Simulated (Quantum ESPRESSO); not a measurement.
# LuN (Fm-3m) in Quantum ESPRESSO: reference runs

Aim: a first look at LuN with PBE, on the cell as given and on a disturbed one.

Everything below comes from runs of Quantum ESPRESSO 7.5. Logs are shortened: lines on timing, memory, paths and dates and some standing lists are left out, and cuts for length are marked.

## (1) Starting point

The structure is cubic, space group Fm-3m (No. 225). Conventional cell: a = 4.766 Å, b = 4.766 Å, c = 4.766 Å, α = 90.00°, β = 90.00°, γ = 90.00°. Around Lu (site symmetry m-3m) lie 6 N at 2.38 Å. N (site symmetry m-3m) is surrounded by 6 Lu at 2.38 Å.

## (2) Single point, PBE

pw.in reads:

```
&CONTROL
  calculation = 'scf'
  prefix = 'pwscf'
  outdir = './tmp'
  pseudo_dir = './pseudo'
  tprnfor = .true.
  tstress = .true.
  disk_io = 'low'
/
&SYSTEM
  ibrav = 0
  nat = 2
  ntyp = 2
  ecutwfc = 60
  ecutrho = 480
  nbnd = 22
  occupations = 'smearing'
  smearing = 'fd'
  degauss = 0.00367493
/
&ELECTRONS
  conv_thr = 4d-10
  electron_maxstep = 120
  mixing_beta = 0.5
/
ATOMIC_SPECIES
Lu   174.9668 Lu.paw.z_25.atompaw.wentzcovitch.v1.2.upf
N     14.0070 N.pbe-n-radius_5.UPF
CELL_PARAMETERS angstrom
   0.0000000000    2.3830000000    2.3830000000
   2.3830000000    0.0000000000    2.3830000000
   2.3830000000    2.3830000000    0.0000000000
ATOMIC_POSITIONS crystal
Lu     0.0000000000    0.0000000000    0.0000000000
N      0.5000000000    0.5000000000    0.5000000000
K_POINTS automatic
10 10 10 0 0 0
```

pp_density.in reads:

```
&INPUTPP
  prefix = 'pwscf'
  outdir = './tmp'
  filplot = 'density.dat'
  plot_num = 0
/
&PLOT
  nfile = 1
  filepp(1) = 'density.dat'
  iflag = 3
  output_format = 6
  fileout = 'density.cube'
/
```

pp_potential.in reads:

```
&INPUTPP
  prefix = 'pwscf'
  outdir = './tmp'
  filplot = 'potential.dat'
  plot_num = 11
/
&PLOT
  nfile = 1
  filepp(1) = 'potential.dat'
  iflag = 3
  output_format = 6
  fileout = 'potential.cube'
/
```

Potentials or basis: SSSP 1.3 efficiency PBE.

The run is started by

```
$ OMP_NUM_THREADS=1 pw.x -in pw.in > pw.out
$ OMP_NUM_THREADS=1 pp.x -in pp_density.in > pp_density.out
$ OMP_NUM_THREADS=1 pp.x -in pp_potential.in > pp_potential.out
```

pw.out:

```text
This program is part of the open-source Quantum ESPRESSO suite
     for quantum simulation of materials; please cite
         "P. Giannozzi et al., J. Phys.:Condens. Matter 21 395502 (2009);
         "P. Giannozzi et al., J. Phys.:Condens. Matter 29 465901 (2017);
         "P. Giannozzi et al., J. Chem. Phys. 152 154105 (2020);
     in publications or presentations arising from this work. More details at

     file Lu.paw.z_25.atompaw.wentzcovitch.v1.2.upf: wavefunction(s)  6S 0P 5D 0D 0F renormalized
     Message from routine setup:
     using ibrav=0 with symmetry is DISCOURAGED, use correct ibrav instead

     G-vector sticks info
     --------------------
     sticks:   dense  smooth     PW     G-vecs:    dense   smooth      PW
     Sum        1345     673    211                32455    11575    1989

     Using Slab Decomposition

     bravais-lattice index     =            0
     lattice parameter (alat)  =       6.3685  a.u.
     unit-cell volume          =     182.6412 (a.u.)^3
     number of atoms/cell      =            2
     number of atomic types    =            2
     number of electrons       =        30.00
     number of Kohn-Sham states=           22
     kinetic-energy cutoff     =      60.0000  Ry
     charge density cutoff     =     480.0000  Ry
     scf convergence threshold =      4.0E-10
     mixing beta               =       0.5000
     number of iterations used =            8  plain     mixing
     Exchange-correlation= PBE
                           (   1   4   3   4   0   0   0)

     celldm(1)=   6.368511  celldm(2)=   0.000000  celldm(3)=   0.000000
     celldm(4)=   0.000000  celldm(5)=   0.000000  celldm(6)=   0.000000

     crystal axes: (cart. coord. in units of alat)
               a(1) = (   0.000000   0.707107   0.707107 )
               a(2) = (   0.707107   0.000000   0.707107 )
               a(3) = (   0.707107   0.707107   0.000000 )

     reciprocal axes: (cart. coord. in units 2 pi/alat)
               b(1) = ( -0.707107  0.707107  0.707107 )
               b(2) = (  0.707107 -0.707107  0.707107 )
               b(3) = (  0.707107  0.707107 -0.707107 )

     PseudoPot. # 1 for Lu read from file:
     Lu.paw.z_25.atompaw.wentzcovitch.v1.2.upf
     Pseudo is Projector augmented-wave + core cor, Zval = 25.0
     Generated using ATOMPAW code
     Shape of augmentation charge: BESSEL
     Using radial grid of 1118 points,  8 beta functions with:
                l(1) =   0
                l(2) =   0
                l(3) =   1
                l(4) =   1
                l(5) =   2
                l(6) =   2
                l(7) =   3
                l(8) =   3
     Q(r) pseudized with 0 coefficients

     PseudoPot. # 2 for N  read from file:
     N.pbe-n-radius_5.UPF
     Pseudo is Ultrasoft + core correction, Zval =  5.0
     Generated using "atomic" code by A. Dal Corso  v.5.1
     Using radial grid of 1085 points,  4 beta functions with:
                l(1) =   0
                l(2) =   0
                l(3) =   1
                l(4) =   1
     Q(r) pseudized with 0 coefficients

     atomic species   valence    mass     pseudopotential
     Lu               25.00   174.96680     Lu( 1.00)
     N                 5.00    14.00700     N ( 1.00)

     48 Sym. Ops., with inversion, found

   Cartesian axes

     site n.     atom                  positions (alat units)
         1        Lu     tau(   1) = (   0.0000000   0.0000000   0.0000000  )
         2        N      tau(   2) = (   0.7071068   0.7071068   0.7071068  )

     number of k points=    47  Fermi-Dirac smearing, width (Ry)=  0.0037
                       cart. coord. in units 2pi/alat
        k(    1) = (   0.0000000   0.0000000   0.0000000), wk =   0.0020000
        k(    2) = (   0.0707107   0.0707107  -0.0707107), wk =   0.0160000
        k(    3) = (   0.1414214   0.1414214  -0.1414214), wk =   0.0160000
        k(    4) = (   0.2121320   0.2121320  -0.2121320), wk =   0.0160000
        k(    5) = (   0.2828427   0.2828427  -0.2828427), wk =   0.0160000
        k(    6) = (  -0.3535534  -0.3535534   0.3535534), wk =   0.0080000
[... 39 lines left out ...]
        k(   46) = (  -0.0707107  -0.3535534   0.6363961), wk =   0.0480000
        k(   47) = (  -0.7071068   0.2828427   0.0000000), wk =   0.0240000

     Dense  grid:    32455 G-vectors     FFT dimensions: (  45,  45,  45)

     Smooth grid:    11575 G-vectors     FFT dimensions: (  32,  32,  32)

     Initial potential from superposition of free atoms

     starting charge      29.9962, renormalised to      30.0000
     Starting wfcs are   36 randomized atomic wfcs

     Self-consistent Calculation

     iteration #  1     ecut=    60.00 Ry     beta= 0.50
     Davidson diagonalization with overlap
     ethr =  1.00E-02,  avg # of iterations =  5.2

     total energy              =   -1100.32229623 Ry
     estimated scf accuracy    <       0.71814537 Ry

     iteration #  2     ecut=    60.00 Ry     beta= 0.50
     Davidson diagonalization with overlap
     ethr =  2.39E-03,  avg # of iterations =  2.1

     total energy              =   -1100.51237051 Ry
     estimated scf accuracy    <       0.55989058 Ry

     iteration #  3     ecut=    60.00 Ry     beta= 0.50
     Davidson diagonalization with overlap
     ethr =  1.87E-03,  avg # of iterations =  1.8

     total energy              =   -1100.61469030 Ry
     estimated scf accuracy    <       0.00654529 Ry

     iteration #  4     ecut=    60.00 Ry     beta= 0.50
     Davidson diagonalization with overlap
     ethr =  2.18E-05,  avg # of iterations =  3.3

     total energy              =   -1100.61634097 Ry
     estimated scf accuracy    <       0.00019787 Ry

     iteration #  5     ecut=    60.00 Ry     beta= 0.50
     Davidson diagonalization with overlap
     ethr =  6.60E-07,  avg # of iterations =  3.4
[... 29 lines left out ...]
     total energy              =   -1100.61642096 Ry
     estimated scf accuracy    <       0.00000005 Ry

     iteration # 10     ecut=    60.00 Ry     beta= 0.50
     Davidson diagonalization with overlap
     ethr =  1.61E-10,  avg # of iterations =  2.0

     total energy              =   -1100.61642097 Ry
     estimated scf accuracy    <          2.8E-09 Ry

     iteration # 11     ecut=    60.00 Ry     beta= 0.50
     Davidson diagonalization with overlap
     ethr =  9.19E-12,  avg # of iterations =  2.0

     total energy              =   -1100.61642097 Ry
     estimated scf accuracy    <          5.4E-10 Ry

     iteration # 12     ecut=    60.00 Ry     beta= 0.50
     Davidson diagonalization with overlap
     ethr =  1.82E-12,  avg # of iterations =  2.0

     End of self-consistent calculation

          k = 0.0000 0.0000 0.0000 (  1459 PWs)   bands (ev):

   -37.4929  -7.9168  -7.9168  -7.9168   3.1744  13.5803  13.5803  13.5803
    13.7615  13.9369  13.9369  13.9369  17.2137  17.2137  17.2137  20.3815
    20.3815  20.3815  20.5128  22.6254  22.6254  28.9432

          k = 0.0707 0.0707-0.0707 (  1435 PWs)   bands (ev):

   -37.4886  -8.0034  -7.9237  -7.9237   3.3554  13.5385  13.5910  13.5910
    13.7677  13.9253  13.9253  13.9373  16.4598  16.8257  16.8257  20.4356
    20.6680  20.6680  21.2650  23.1770  23.1770  29.6337

          k = 0.1414 0.1414-0.1414 (  1414 PWs)   bands (ev):

   -37.4772  -8.2213  -7.9418  -7.9418   3.8357  13.3749  13.6260  13.6260
    13.7847  13.8974  13.8974  13.9384  15.1843  16.0369  16.0369  20.6601
    21.4164  21.4164  22.6615  24.4948  24.4948  31.2934

          k = 0.2121 0.2121-0.2121 (  1429 PWs)   bands (ev):

   -37.4631  -8.4750  -7.9640  -7.9640   4.4540  12.9109  13.6952  13.6952
    13.8066  13.8677  13.8677  13.9397  14.2941  15.2687  15.2687  21.2422
    22.4721  22.4721  23.9017  26.0744  26.0744  31.9281

          k = 0.2828 0.2828-0.2828 (  1423 PWs)   bands (ev):

   -37.4517  -8.6695  -7.9818  -7.9818   4.9919  12.2414  13.8011  13.8011
    13.8214  13.8548  13.8548  13.9407  13.9962  14.6912  14.6912  22.2132
    23.5500  23.5500  24.3138  27.5434  27.5434  30.8889

          k =-0.3536-0.3536 0.3536 (  1458 PWs)   bands (ev):
[... 127 lines left out ...]
   -37.4396  -8.5004  -8.3228  -8.0357   4.7790  12.9924  13.7680  13.8061
    13.8511  13.8658  13.8791  13.9122  13.9926  14.9207  14.9280  21.9411
    22.5576  23.6604  24.8796  28.1548  29.1163  29.5334

          k = 0.5657-0.0000 0.0000 (  1423 PWs)   bands (ev):

   -37.4383  -8.5353  -8.1505  -8.1505   4.1340  13.6650  13.6650  13.8469
    13.8646  13.8739  13.8826  13.8826  14.3126  16.5018  16.5018  17.3368
    24.0421  24.3946  25.5490  25.5490  27.8499  29.0155

          k =-0.0707-0.6364 0.6364 (  1433 PWs)   bands (ev):

   -37.4339  -8.5553  -8.2041  -8.1575   4.1616  13.6465  13.6720  13.8403
    13.8788  13.8857  13.8869  13.8892  14.6089  15.8349  16.3188  17.8871
    24.7694  24.9605  25.3968  25.6662  27.5425  28.4769

          k = 0.0000-0.5657 0.5657 (  1432 PWs)   bands (ev):

   -37.4330  -8.5080  -8.3110  -8.1315   4.3498  13.5886  13.6946  13.8401
    13.8682  13.8919  13.8926  13.8951  14.7507  14.8792  15.8395  18.9751
    24.3366  25.2383  25.6076  26.0206  27.3244  29.5094

          k =-0.7071 0.0000 0.0000 (  1428 PWs)   bands (ev):

   -37.4325  -8.5825  -8.1749  -8.1749   4.0578  13.6633  13.6633  13.8382
    13.8785  13.8859  13.8859  13.8921  14.7640  16.5418  16.5418  17.1101
    24.6288  24.7018  25.9036  25.9036  27.3728  27.7330

          k = 0.2828 0.1414 0.0000 (  1424 PWs)   bands (ev):

   -37.4682  -8.2902  -8.0369  -7.9647   4.0854  13.2526  13.6478  13.6513
    13.8009  13.8746  13.8958  13.9196  14.5613  15.8348  16.1616  19.7920
    22.3455  22.3728  23.0003  24.2570  26.5166  32.5072

          k = 0.3536 0.2121-0.0707 (  1430 PWs)   bands (ev):

   -37.4560  -8.4604  -8.0936  -7.9880   4.4967  12.9867  13.6962  13.7171
    13.8236  13.8501  13.8776  13.9185  14.1723  15.1832  15.6006  20.2880
    23.0403  23.3920  23.9911  25.5300  27.5930  31.4989

          k =-0.2828-0.4243 0.5657 (  1439 PWs)   bands (ev):

   -37.4460  -8.5991  -8.1215  -8.0179   4.8310  12.6993  13.7655  13.7993
    13.8372  13.8447  13.8788  13.9168  13.9783  14.7434  15.0798  21.1527
    23.4493  23.9381  25.0395  26.9905  28.2890  29.9063

          k =-0.2121-0.3536 0.4950 (  1442 PWs)   bands (ev):

   -37.4422  -8.6516  -8.1282  -8.0324   4.9597  12.5729  13.8140  13.8218
    13.8414  13.8635  13.8851  13.9045  13.9274  14.6607  14.7923  22.1847
    22.5186  24.3955  25.7612  27.7879  28.3747  29.4129

          k = 0.4243 0.1414-0.0000 (  1423 PWs)   bands (ev):

   -37.4513  -8.4421  -8.1214  -8.0553   4.3512  13.2923  13.6802  13.7091
    13.8367  13.8543  13.8793  13.8996  14.1175  15.7681  15.8843  19.0099
    23.2872  24.1660  24.4056  24.7996  28.0144  31.2242

          k =-0.2121-0.4950 0.6364 (  1433 PWs)   bands (ev):
[... 19 lines left out ...]
   -37.4460  -8.5032  -8.2122  -8.0197   4.6830  12.9632  13.7394  13.7724
    13.8454  13.8464  13.8678  13.9160  14.0430  14.9583  15.2588  20.8667
    23.2561  23.7264  24.3537  27.0109  28.3841  30.0807

          k =-0.1414-0.5657 0.7071 (  1439 PWs)   bands (ev):

   -37.4377  -8.5237  -8.1892  -8.1476   4.2896  13.5994  13.6875  13.8418
    13.8722  13.8761  13.8825  13.8938  14.2587  15.7627  15.8218  18.5326
    24.1619  24.8311  25.4894  25.5650  28.0625  29.0513

          k =-0.0707-0.4950 0.6364 (  1433 PWs)   bands (ev):

   -37.4339  -8.5019  -8.2838  -8.1543   4.4104  13.5485  13.7140  13.8338
    13.8728  13.8821  13.8897  13.9067  14.5176  15.0302  15.5474  19.4262
    23.6219  25.1863  25.6038  26.3543  27.8216  29.5986

          k = 0.0000-0.4243 0.5657 (  1438 PWs)   bands (ev):

   -37.4344  -8.4160  -8.4111  -8.1170   4.5905  13.4074  13.7499  13.8193
    13.8606  13.8864  13.8893  13.9200  14.2521  14.8235  15.2229  20.6797
    22.5905  25.1421  25.4292  26.7230  28.6788  30.8156

          k =-0.7071 0.1414 0.0000 (  1428 PWs)   bands (ev):

   -37.4325  -8.5446  -8.2149  -8.1884   4.2073  13.6251  13.6856  13.8373
    13.8761  13.8835  13.8920  13.8956  14.7546  15.7274  15.8159  18.3848
    24.6174  24.8145  25.7448  25.9095  27.3106  28.7953

          k =-0.1414-0.4243 0.7071 (  1452 PWs)   bands (ev):

   -37.4362  -8.4871  -8.2894  -8.1335   4.5668  13.4017  13.7496  13.8154
    13.8673  13.8829  13.8866  13.9129  14.1749  15.0828  15.1286  20.4501
    22.7395  24.9215  25.3290  26.9274  28.6415  29.8616

          k =-0.0707-0.3536 0.6364 (  1434 PWs)   bands (ev):

   -37.4338  -8.4464  -8.3457  -8.1622   4.5758  13.4242  13.7846  13.7865
    13.8701  13.8785  13.8890  13.9275  14.3502  14.8926  15.0880  21.4516
    21.5230  25.4090  25.6003  26.3519  29.0671  30.5906

          k =-0.7071 0.2828 0.0000 (  1436 PWs)   bands (ev):

   -37.4324  -8.4446  -8.3186  -8.2100   4.4662  13.5116  13.7467  13.8132
    13.8724  13.8774  13.8919  13.9221  14.8129  14.8837  15.1012  20.3096
    22.4933  25.1667  25.9191  26.1588  28.6227  30.4189

     the Fermi energy is    17.1628 ev

!    total energy              =   -1100.61642097 Ry
     estimated scf accuracy    <          5.9E-12 Ry
     smearing contrib. (-TS)   =      -0.00003928 Ry
     internal energy E=F+TS    =   -1100.61638169 Ry

     The total energy is F=E-TS. E is the sum of the following terms:
     one-electron contribution =    -369.30275605 Ry
     hartree contribution      =     169.37463594 Ry
     xc contribution           =     -47.11677435 Ry
     ewald contribution        =    -361.14108125 Ry
     one-center paw contrib.   =    -492.43040598 Ry

     convergence has been achieved in  12 iterations

     Forces acting on atoms (cartesian axes, Ry/au):

     atom    1 type  1   force =    -0.00000000   -0.00000000    0.00000000
     atom    2 type  2   force =     0.00000000    0.00000000   -0.00000000

     Total force =     0.000000     Total SCF correction =     0.000000

     Computing stress (Cartesian axis) and pressure

          total   stress  (Ry/bohr**3)                   (kbar)     P=       -3.57
  -0.00002425  -0.00000000  -0.00000000           -3.57       -0.00       -0.00
  -0.00000000  -0.00002425   0.00000000           -0.00       -3.57        0.00
   0.00000000   0.00000000  -0.00002425            0.00        0.00       -3.57

=------------------------------------------------------------------------------=
   JOB DONE.
=------------------------------------------------------------------------------=
```

Wall time 54 s (1 thread of Arm Neoverse V1, shared host); peak memory 0.37 GiB.

What came out:

```yaml
Free_energy: -14974.6493 eV
Pressure: -0.4 GPa
Band_gap_on_the_k_mesh: none (metal or under the smearing width)
```

## (3) Single point, PBE (atoms moved at random, drawn with an rms of 0.05 Å)

Edit pw.in of step 2 so:

```diff
@@ -7,3 +7,3 @@
   tstress = .true.
-  disk_io = 'low'
+  disk_io = 'nowf'
 /
@@ -33,4 +33,4 @@
 ATOMIC_POSITIONS crystal
-Lu     0.0000000000    0.0000000000    0.0000000000
-N      0.5000000000    0.5000000000    0.5000000000
+Lu    -0.0113150000   -0.0071660000    0.0065810000
+N      0.5063800000    0.5093580000    0.4864210000
 K_POINTS automatic
```

Potentials or basis: SSSP 1.3 efficiency PBE.

The run is started by

```
$ OMP_NUM_THREADS=1 pw.x -in pw.in > pw.out
```

Wall time 4.3 min (1 thread of Arm Neoverse V1, shared host); peak memory 0.59 GiB.

It converged, with:

```yaml
Free_energy: -14974.6412 eV
Pressure: 0.0 GPa
Largest_force: 0.216 eV/Å
Band_gap_on_the_k_mesh: none (metal or under the smearing width)
```

Forces in eV/Å, atoms in the order of the input:
```
Lu  -0.019 -0.013  0.215
N    0.019  0.013 -0.215
```

Stress tensor (GPa, compression positive):
```
-0.56  0.00  0.02
 0.00 -0.57  0.01
 0.02  0.01  1.05
```

Levels at points of the mesh, in eV from the Fermi level:
| k point | band 11 | band 12 | band 13 | band 14 | band 15 | band 16 | band 17 | band 18 | band 19 | band 20 |
| --- | --- | --- | --- | --- | --- | --- | --- | --- | --- | --- |
| (0.00, 0.00, 0.00) | -3.26 | -3.25 | -0.05 | -0.04 | -0.03 | 3.19 | 3.26 | 3.27 | 3.31 | 5.43 |
| (0.00, 0.00, -0.50) | -3.28 | -3.25 | -3.25 | -2.75 | -2.74 | 5.89 | 6.56 | 6.88 | 6.94 | 11.04 |
| (0.00, -0.50, -0.50) | -3.31 | -3.30 | -2.44 | -0.93 | -0.66 | 0.21 | 7.45 | 7.47 | 8.71 | 8.71 |
| (0.50, 0.50, 0.50) | -3.28 | -3.25 | -3.25 | -2.75 | -2.73 | 5.90 | 6.50 | 6.87 | 6.96 | 11.02 |
| (-0.50, 0.00, 0.00) | -3.28 | -3.25 | -3.25 | -2.75 | -2.74 | 5.90 | 6.53 | 6.87 | 6.95 | 11.03 |
| (0.00, -0.50, 0.00) | -3.28 | -3.25 | -3.25 | -2.75 | -2.74 | 5.90 | 6.52 | 6.87 | 6.95 | 11.03 |
| (-0.50, 0.00, -0.50) | -3.31 | -3.30 | -2.44 | -0.93 | -0.66 | 0.21 | 7.45 | 7.47 | 8.71 | 8.71 |
| (-0.50, -0.50, 0.00) | -3.31 | -3.30 | -2.42 | -0.67 | -0.66 | -0.08 | 7.44 | 7.49 | 8.71 | 8.71 |

Spin-orbit coupling is left out, which matters for the levels of Lu.
